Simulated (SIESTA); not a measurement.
Runs of SIESTA 5.4.2 on BiO. It takes space group R3m (No. 160, trigonal). The conventional cell has a = 4.000 Å, b = 4.000 Å, c = 9.367 Å, α = 90.00°, β = 90.00°, γ = 120.00°. Bi (site symmetry 3m) is surrounded by 4 O at 2.41 to 2.44 Å. Around O (site symmetry 3m) lie 4 Bi at 2.41 to 2.44 Å. The cell comes from a database or a generator and needn't be the stable form of this composition.

| task | level | potentials or basis | cell | k mesh | broadening (eV) | window to (eV) | polarisation | direction | optical mesh offset | grid cutoff | gap on the mesh (eV) | pressure (GPa) | largest force (eV/Å) |
| --- | --- | --- | --- | --- | --- | --- | --- | --- | --- | --- | --- | --- | --- |
| single point | vdW-DF | PseudoDojo 0.4 standard (PBE files), DZP (energy shift 0.003 Ry; two zetas on semicore shells) | as given | 8 × 8 × 8 | - | - | - | - | - | 800 Ry | none | (b) | 0.02 |
| optical spectrum | PBEsol | PseudoDojo 0.4 standard (PBEsol files), DZP (energy shift 0.003 Ry; two zetas on semicore shells) | as given | 8 × 8 × 8 | 0.1 eV | 40 eV | polarized | 0.0 0.0 1.0 | true | 800 Ry | none | -0.6 | 0.05 |
| single point | vdW-DF-cx | PseudoDojo 0.4 standard (PBE files), DZP (energy shift 0.003 Ry; two zetas on semicore shells) | as given | 8 × 8 × 8 | - | - | - | - | - | 800 Ry | none | 0.2 | 0.02 |
| single point | vdW-DF2 | PseudoDojo 0.4 standard (PBE files), DZP (energy shift 0.003 Ry; two zetas on semicore shells) | as given | 8 × 8 × 8 | - | - | - | - | - | 800 Ry | none | (a) | 0.02 |
| single point | vdW-DF-C09 | PseudoDojo 0.4 standard (PBE files), DZP (energy shift 0.003 Ry; two zetas on semicore shells) | as given | 8 × 8 × 8 | - | - | - | - | - | 800 Ry | none | -0.3 | (c) |
| single point | optB88-vdW | PseudoDojo 0.4 standard (PBE files), DZP (energy shift 0.003 Ry; two zetas on semicore shells) | as given | 8 × 8 × 8 | - | - | - | - | - | 800 Ry | none | 2.5 | 0.01 |
| single point | VV10 | PseudoDojo 0.4 standard (PBE files), DZP (energy shift 0.003 Ry; two zetas on semicore shells) | as given | 8 × 8 × 8 | - | - | - | - | - | 800 Ry | none | 3.6 | 0.02 |
| relaxation of cell and atoms | PBEsol | PseudoDojo 0.4 standard (PBEsol files), DZP (energy shift 0.003 Ry; two zetas on semicore shells) | relaxed | 6 × 6 × 6 | - | - | - | - | - | 1200 Ry | none | 0.0 | - |
| band structure | PBEsol | PseudoDojo 0.4 standard (PBEsol files), DZP (energy shift 0.003 Ry; two zetas on semicore shells) | as given | 8 × 8 × 8 | - | - | - | - | - | 800 Ry | none | -0.6 | 0.05 |
| single point | PBEsol | PseudoDojo 0.4 standard (PBEsol files), DZP (energy shift 0.003 Ry; two zetas on semicore shells) | atoms moved at random, drawn with an rms of 0.05 Å | 8 × 8 × 8 | - | - | - | - | - | 800 Ry | none | -0.6 | 0.06 |

Alike in all rows: no spin polarisation; smearing fermi-dirac 0.05 eV; energy shift 0.003 Ry.

Question: Estimate the missing entries.

Answer: (a) 8.8; (b) 6.0; (c) 0.03.

Caveats: spin-orbit coupling is left out, which moves the levels of the heavy elements; the basis of atomic orbitals isn't converged, which shifts pressures, moduli and gaps; an odd number of electrons without spin polarisation forces a metal; a magnetic or distorted state may lie lower; the potentials were made for another functional, which shifts forces and pressure (some runs); the basis holds too few empty states to meet the f-sum rule, so the spectrum is short of weight at high energy (some runs); spectra need much finer meshes, so this one isn't converged (some runs).

A k mesh can miss the band edges, and the runs leave out spin-orbit coupling on Bi.

A gap of «none» marks a metal or a gap under the smearing width.

Runs at the PBE level aren't shown here.

Run times: 10 timed runs behind this (inputs of 2 atoms) took 33 s to 8.8 min of wall time each (median 47 s), on one thread of Intel Xeon 6975P-C (Granite Rapids) or Intel Xeon Platinum 8488C (Sapphire Rapids). Of these: PBEsol band structure, 33 s; VV10 single point, 44 s; vdW-DF-C09 single point, 46 s; vdW-DF-cx single point, 48 s; vdW-DF2 single point, 52 s; PBEsol cell relaxation, 8.8 min. Launch command of the longest: `siesta < BiO.fdf > BiO.out 2>&1`. The times give a sense of scale, and aren't a controlled comparison. The hosts were shared, so the times are rough.
